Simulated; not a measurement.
A run of the program is set up as follows.

File input.yaml:

```yaml
crystal:
  lattice:
    - [1.7359040624, 1.0022246777, 6.73926787]
    - [-1.7359040624, 1.0022246777, 6.73926787]
    - [0.0, -2.0044493554, 6.73926787]
  atoms:
    - { symbol: Ta, position: [0.99993793, 0.99993793, 0.99993793] }
    - { symbol: Se, position: [0.58417106, 0.58417106, 0.58417106] }
    - { symbol: Se, position: [0.74889101, 0.74889101, 0.74889101] }
hamiltonian:
  xc: pbe
  pseudopotentials: { kind: paw }
kpoints:
  mp_grid: { grid: [9, 9, 9] }
scf:
  occupations: { method: fermi_dirac, width: 0.05 }
output:
  forces: true
  stress: true
  eigenvalues: true
```

Potentials or basis: built-in PAW.

Command:

```console
$ dft run input.yaml --threads 2 --pin off --max-ram 5120MiB --backend cpu --events-out ev --progress --plain --runs-dir out
```

Q: What does it give for the band gap on the k mesh?

A: None (metal or under the smearing width).

Q: Predict the largest force.

A: 0.127 eV/Å.

Forces on the atoms (eV/Å):
```
Ta   0.000  0.000 -0.010
Se   0.000  0.000 -0.117
Se   0.000  0.000  0.127
```

Spin-orbit coupling is left out, which matters for the levels of Ta.

The PBE single point behind this (3 atoms in its input) needed 6.6 s of wall time on 2 threads of Arm Neoverse V1, with a peak memory of 0.39 GiB. The host was shared with other jobs. The program was a development build.
